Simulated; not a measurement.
MnAu:

```
Au Mn
1.0
     3.20776    0.00000    0.00000
     0.00000    3.20776    0.00000
     0.00000    0.00000    3.20776
Au Mn
1 1
Direct
  0.00000 0.00000 0.00000
  0.50000 0.50000 0.50000
```

The cell comes from a database or a generator and needn't be the stable form of this composition.

Below is the output of the program for this cell. Logs are shortened: lines on timing, memory, paths and dates and some standing lists are left out, and cuts for length are marked.

```text
Warning: output.stress: scf.convergence.dr2_threshold = 1e-7 eV (the SCF's general default) is looser than the 2e-10 eV advised for a printed stress (1e-10 eV for each atom of the cell: 2). What an SCF threshold leaves in a stress goes as its square root, and in the free energy as the threshold itself, and one threshold admits the most on a small cell: of the crystals measured, under no hybrid functional and no lock of the moments, on runs that ended without the residual-converged pass, on stresses that held no estimate of that error, the worst erred by over 100 MPa in a component at 1e-7 eV an atom and by under 5 at 1e-10. Set scf.convergence.dr2_threshold to 2e-10 eV or tighter. The threshold is an SCF's pass mark: one that does not reach it within its budget of iterations ends unconverged, or closes short of it on a stop that the run arms, and scf.convergence.dr2_threshold's page says what that costs each kind of run
Warning: RAYON_NUM_THREADS=2 ignored (pool sized by the plan → 2); use --threads N
Engine: dft, aarch64-unknown-linux-gnu
Pseudopotentials: kind: paw
Pseudopotential: Au, paw, valence charge 19, recommended cutoff 420 eV (normal), Au.paw
Pseudopotential: Mn, paw, valence charge 15, recommended cutoff 420 eV (normal), Mn.paw
Functional definition: PBE
  parameter kappa = 0.804
  parameter beta = 0.06672455060314922
  exchange = pbe_x(kappa = kappa, mu = beta*pi^2/3)
  correlation = pbe_c(beta = beta)
Crystal: 2 atoms, lattice volume = 33.007 Å³
Basis set: ecut = 420 eV, 619 PW (Γ), exchange–correlation on 48×48×48 points (8 copies of the dense FFT grid, shifted against one another)
Bands: 24, of which v1, the nominal top of the filled ones, is band 17 counted from 1 (16 counted from 0)
Symmetry: 48 space group operations
Space group: Pm-3m (ITA 221), of the structure as read, at distance tolerance 3.2e-5 Å
Magnetic group: BNS 221.92 (UNI 1594), of the structure as read, at distance tolerance 3.2e-5 Å
k-points: 20 of 343
Non-local potential: Au, projectors of the file, l = 0: 3, l = 1: 2, l = 2: 2, l = 3: 1
Non-local potential: Mn, projectors of the file, l = 0: 3, l = 1: 2, l = 2: 3, l = 3: 1
PAW form: soft (Blöchl's): semilocal exchange-correlation on the pseudo side does not see the compensation charge
PAW one-centre angular grid: Au, 590 points (default); XC on 64 Gauss nodes
PAW one-centre angular grid: Mn, 590 points (default); XC on 64 Gauss nodes
Initial density: superposition of atomic densities (chi_scale 0.1, normalization cell, long waves kept (reshape's long-wave potential 0.00 eV rms))
[... 19 lines left out ...]
Magnetization: 5.0000 μB (19.5000 up, 14.5000 down)
Absolute magnetization: 5.0000 μB (∫|ρ↑−ρ↓|, with the PAW one-centre terms)
Spin contamination: 0.0230 ħ² per cell (⟨S²⟩ above its minimum at these occupations)
Per-site moments (μB) at R_I (Å): [(0.2945915076929491, 1.1459249908484985), (4.331790047535255, 1.1459249908484985)]
Free energy (F): -17047.769366 eV
Harris-Foulkes:  -17047.769366 eV  (|F-HF|=2.58e-10)
Internal energy: -17047.760123 eV  (E = F + TS)
E sigma→0 (E₀):  -17047.764744 eV
Entropy (-TS):   -0.009242 eV (-4.621 meV/atom)
Fermi energy:    17.990312 (↑ 19.065293, ↓ 16.915332) eV
--- Per-component energies (eV) ---
  E_band       = -481.154252
  E_kinetic    = 903.854153
  E_local      = -3707.834686  (includes V_loc(G=0)·N_el)
  E_nonlocal   = 322.471654
  E_hartree    = 1542.826382
  E_xc         = -340.472682
  E_vxc        = -419.087066  (∫ρ·V_xc dr)
  E_paw        = -11010.799034  (= ΣΔE_a)
  E_vpaw       = -666.211377  (= ΣTr[D̂ρ^β])
  E_aug_tail   = 0.001463  (compensation charges beyond the density's cutoff)
  E_ewald      = -4757.807373
  E_smearing   = -0.009242  (= −TS)
  E_closure    = 0.000000  (closes the sum)
  Σ components = -17047.769366   (vs F -17047.769366, Δ=0.00e0)
--- Forces (eV/Å), atoms counted from 1 ---
  atom   1  Au    -0.00000000     0.00000000     0.00000000
  atom   2  Mn     0.00000000     0.00000000     0.00000000
  max |Σ_I F_I| component: 1.01e-29 eV/Å
--- Stress (GPa, compression-positive) ---
        8.094039      -0.000000       0.000000
        0.000000       8.094039       0.000000
        0.000000       0.000000       8.094039
  P = ⅓ Tr σ = 8.0940 GPa (80.940 kbar)
--- Band table (eV; the first three rows and the last of 40) ---
  k-point 0 ↑: bands = ["-88.4888", "-64.2523", "-39.9120", "-39.9120", "-39.9120", "-32.9816", "-32.9816", "-32.9816", "8.0315", "11.0968", "11.0968", "13.0582", "13.0582", "13.0582", "14.8762", "14.8762", "15.7275", "15.7275", "15.7275", "23.4495", "23.4495", "23.4495", "28.8016", "30.4975"]
  k-point 1 ↑: bands = ["-88.4887", "-64.2520", "-39.9178", "-39.9115", "-39.9115", "-32.9865", "-32.9815", "-32.9815", "8.3828", "11.2246", "11.2834", "13.0195", "13.0195", "13.1504", "14.7216", "14.9350", "15.4417", "15.4417", "15.6159", "21.5150", "24.1794", "24.1794", "29.4058", "30.2674"]
  k-point 2 ↑: bands = ["-88.4884", "-64.2514", "-39.9308", "-39.9102", "-39.9102", "-32.9973", "-32.9813", "-32.9813", "9.3391", "11.5648", "11.7417", "12.9360", "12.9360", "13.3953", "14.3195", "14.8972", "14.8972", "15.0692", "15.3276", "18.5636", "26.0321", "26.0321", "29.4732", "29.7714"]
  k-point 19 ↓: bands = ["-88.3214", "-59.6336", "-39.7448", "-39.7446", "-39.7446", "-28.4737", "-28.4737", "-28.4734", "11.9169", "12.0165", "12.0165", "14.3462", "14.3462", "15.7816", "16.7171", "16.7171", "19.6232", "19.6232", "21.1112", "22.8585", "23.8945", "23.8945", "25.0860", "26.3006"]
```

Task: Write the input and the command behind it.

Result: Single point with PBE, collinear spin, ferromagnetic start. The files as run (others can give the same):

input.yaml
```yaml
crystal:
  lattice:
    - [3.20775807, 0.0, 0.0]
    - [0.0, 3.20775807, 0.0]
    - [0.0, 0.0, 3.20775807]
  atoms:
    - { symbol: Au, position: [0.0, 0.0, 0.0] }
    - { symbol: Mn, position: [0.5, 0.5, 0.5], spin: 5.0 }
hamiltonian:
  xc: pbe
  pseudopotentials: { kind: paw }
magnetization:
  spin_polarized: true
  initial_magnetization: 5.0
  spin_locking: { lock_magnetization: hard }
kpoints:
  mp_grid: { grid: [7, 7, 7] }
scf:
  occupations: { method: fermi_dirac, width: 0.05 }
  lower_state_search: "off"
output:
  forces: true
  stress: true
  eigenvalues: true
```

Potentials or basis: built-in PAW.
Launch:
```sh
$ dft run input.yaml --threads 2 --pin off --max-ram 5632MiB --backend cpu --events-out ev --progress --plain --runs-dir out
```

Caveat: the total moment is fixed, so each spin has its own Fermi level; the thresholds are loose for stress.

Cost: the PBE single point behind this (2 atoms in its input) needed 1.6 s (wall time) on 2 threads of Arm Neoverse V1, with a peak memory of 0.29 GiB. The host was shared, so the time is rough. The program was a development build.
